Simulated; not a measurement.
**Run times of several calculations on SiC with Fe replacing C**

SiC with Fe replacing C, cell charge -1. Cell: 54 atoms, space group F-43m, a = 9.236 Å, b = 9.236 Å, c = 9.236 Å, α = 60.00°, β = 60.00°, γ = 60.00°.

All runs are DFT with the program on 4 threads of Arm Neoverse V2 (aarch64; 8 cores open to the job, memory cap 8.0 GiB, no GPU), a shared host.

**Question.** Rank the runs by wall time, shortest first.
A. single point at relaxed positions, PBE+U, collinear spin, 420 eV, 3×3×3 k-points, smearing 0.01 eV
B. single point, PBE, collinear spin, 420 eV, 3×3×3 k-points, smearing 0.01 eV
C. relaxation of the ions, PBE, collinear spin, 420 eV, 3×3×3 k-points, smearing 0.01 eV

**Answer.** B (65 s, 2.3 GiB), C (3.5 min, 2.6 GiB), A (6.5 min, 3.9 GiB).
